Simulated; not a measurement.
# Al2Cu: the effect of target pressure

The system is Al2Cu.

```
CELL_PARAMETERS angstrom
-2.03034 2.03034 2.85109
2.03034 -2.03034 2.85109
2.03034 2.03034 -2.85109
ATOMIC_POSITIONS crystal
Cu 0.50000 0.50000 0.00000
Al 0.25000 0.75000 0.50000
Al 0.75000 0.25000 0.50000
```

The cell comes from a database or a generator and needn't be the stable form of this composition.

Alike in all runs:

```yaml
Program: an electronic-structure code
Task: relaxation of cell and atoms
Functional: PBEsol
Potentials_or_basis: built-in PAW
Cutoff: "420 eV (not typed: the program's choice for these potentials)"
k_mesh: 9 × 9 × 9
Occupations: fermi-dirac, width 0.05 eV
Spin: no spin polarisation
```

Each run relaxes the cell or the atoms first.

```tsv
target pressure	relaxed volume (Å³/atom)
0 GPa	15.66
2 GPa	15.37
5 GPa	14.99
10 GPa	?
20 GPa	13.60
30 GPa	12.94
```

Question: What does the run with target pressure 10 GPa give?

Answer: Relaxed volume 14.45 Å³/atom.

Worked out: In Murnaghan's law V^(-B') rises as a straight line in P. The other rows fit best with B' = 3.9, V0 = 15.66 Å³/atom and B0 = 106 GPa, which gives 14.45 Å³/atom at 10 GPa, against the run's 14.45.

Caveats: the plane-wave basis is chosen anew once the cell has moved, so the energies of steps on either side of that aren't comparable; the PAW data sets come from PBE, with cores solved anew for the run's functional, which leaves a small shift of forces and pressure; the volume moved by over 15 % (some runs).

Timing: 6 timed runs behind this (PBEsol cell relaxation; inputs of 3 atoms) took 19 to 26 s of wall time each (median 23 s), on 2 threads of Arm Neoverse N1. Launch command: `dft run input.yaml --threads 2 --pin off --max-ram 5632MiB --backend cpu --events-out ev --progress --plain --runs-dir out`. The hosts were shared, so the times are rough. The program was a development build.
